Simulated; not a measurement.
The system is TiBr2.

```
CELL_PARAMETERS angstrom
3.62900 0.00000 0.00000
-1.81450 3.14281 0.00000
0.00000 0.00000 6.49200
ATOMIC_POSITIONS crystal
Br 0.66667 0.33333 0.75000
Br 0.33333 0.66667 0.25000
Ti 0.00000 0.00000 0.00000
```

Base run:

| Property | Result |
| --- | --- |
| Program | unnamed code |
| Functional | PBEsol |
| Potentials or basis | built-in PAW |
| Cutoff | 420 eV |
| Density cutoff | 1680 eV |
| k mesh | 8 × 8 × 4 |
| Occupations | fermi-dirac, width 0.05 eV |
| Spin | no spin polarisation |
| Hubbard terms | Ti d U = 3 eV |

Its results: band gap on the k mesh none (metal or under the smearing width); pressure -1.5 GPa; largest force 0.283 eV/Å.

Problem. After a change of settings the same cell gave: band gap on the k mesh none (metal or under the smearing width); pressure 3.6 GPa; largest force 0.160 eV/Å. Which change was it?
A. hubbard terms from Ti d U = 3 eV to Ti d U = 5 eV
B. hubbard terms from Ti d U = 3 eV to none; hubbard projectors from ortho-atomic (the default) to none
C. hubbard terms from Ti d U = 3 eV to Ti d U = 8 eV
D. occupations from fermi-dirac, width 0.05 eV to gaussian, width 0.1 eV; hubbard terms from Ti d U = 3 eV to none; hubbard projectors from ortho-atomic (the default) to none

Solution. C.

Caveats: the cell's inner coordinates are idealised or old, which leaves forces on the atoms; this functional lacks dispersion, which binds the layers, so the pressure and a relaxed spacing across them are unreliable; U without spin polarisation on a metal has little footing; the PAW data sets come from PBE, with cores solved anew for the run's functional, which leaves a small shift of forces and pressure.

Not every run made on this cell is shown here.

Wall times with 3 atoms in the input: PBEsol single point, 1.9 s on one thread of Intel Xeon at 2.3 GHz; PBEsol band structure, 3.2 s on 2 threads of Intel Xeon Platinum 8488C (Sapphire Rapids); PBEsol+U band structure (7 runs), 3.6 to 4.9 s each on 2 threads of Intel Xeon Platinum 8488C (Sapphire Rapids). The times give a sense of scale, and aren't a controlled comparison. The hosts were shared, so the times are rough. The program was a development build.
